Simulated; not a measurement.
Computed with an electronic-structure code, DFT PBE, scalar-relativistic, plane waves, PAW. Settings: cutoff 420 eV, Γ-centred meshes spaced at most about 0.3 Å⁻¹, and about 0.25 Å⁻¹ or finer for metals (2π included), Gaussian smearing. No spin polarisation in the final relaxations.

These are static total energies at zero pressure.

Two forms of Zr3O were relaxed alike.

A.

```cif
data_structure
_symmetry_space_group_name_H-M 'P6/mmm'
_symmetry_Int_Tables_number 191
_cell_length_a 4.8170
_cell_length_b 4.8170
_cell_length_c 4.0528
_cell_angle_alpha 90.000
_cell_angle_beta 90.000
_cell_angle_gamma 120.000
_cell_volume 81.44
loop_
_atom_site_label
_atom_site_type_symbol
_atom_site_symmetry_multiplicity
_atom_site_Wyckoff_symbol
_atom_site_fract_x
_atom_site_fract_y
_atom_site_fract_z
_atom_site_occupancy
Zr1 Zr 2 d 0.33333 0.66667 0.50000 1
Zr2 Zr 1 a 0.00000 0.00000 0.00000 1
O1 O 1 b 0.00000 0.00000 0.50000 1
```

B.

```cif
data_structure
_symmetry_space_group_name_H-M 'P-6m2'
_symmetry_Int_Tables_number 187
_cell_length_a 6.1419
_cell_length_b 6.1419
_cell_length_c 2.8445
_cell_angle_alpha 90.000
_cell_angle_beta 90.000
_cell_angle_gamma 120.000
_cell_volume 92.93
loop_
_atom_site_label
_atom_site_type_symbol
_atom_site_symmetry_multiplicity
_atom_site_Wyckoff_symbol
_atom_site_fract_x
_atom_site_fract_y
_atom_site_fract_z
_atom_site_occupancy
Zr1 Zr 3 k 0.17189 0.82811 0.50000 1
O1 O 1 a 0.00000 0.00000 0.00000 1
```

Question: Which form is favoured at zero pressure, and by what margin per atom?

Answer: A is lower, by 114 meV/atom. A has space group P6/mmm (No. 191), 20.4 Å³/atom and no gap on its mesh; B has space group P-6m2 (No. 187), 23.2 Å³/atom and no gap. Counting Zr atoms around O (those within 1.25 times the shortest such distance or 1.15 times the sum of covalent radii), A has O 2 and B has O 6. The denser one is the lower, and pressure would at first widen the difference. In A, around Zr on a site of symmetry -6m2 lie 3 O at 2.78 Å, 3 Zr at 2.78 Å and 6 Zr at 3.44 Å; Zr on a site of symmetry 6/mmm has 2 O at 2.03 Å and 12 Zr at 3.44 Å; around O lie 2 Zr at 2.03 Å and 6 Zr at 2.78 Å. In B, Zr is surrounded by 2 O at 2.32 Å, 4 Zr at 2.84–2.97 Å and 2 Zr at 3.17 Å; O is surrounded by 6 Zr at 2.32 Å and 2 O at 2.84 Å. Both come from invented guesses. A third cell relaxed alike, in P6_322 (a cell as deposited in COD), lies 0.99 eV/atom below the lower of the two.

Cells relaxed within their symmetry can be saddle points.

Cost: 3 of the runs behind this (PBE cell relaxation; inputs of 4 to 8 atoms) took 73 s to 4.5 min of wall time each, on one thread of Arm Neoverse V2. Launch command: `dft run input.yaml --threads 1 --pin off --max-ram 2560MiB --backend cpu --events-out ev --progress --plain --runs-dir out`. The hosts were shared, so the times are rough. The program was a development build.
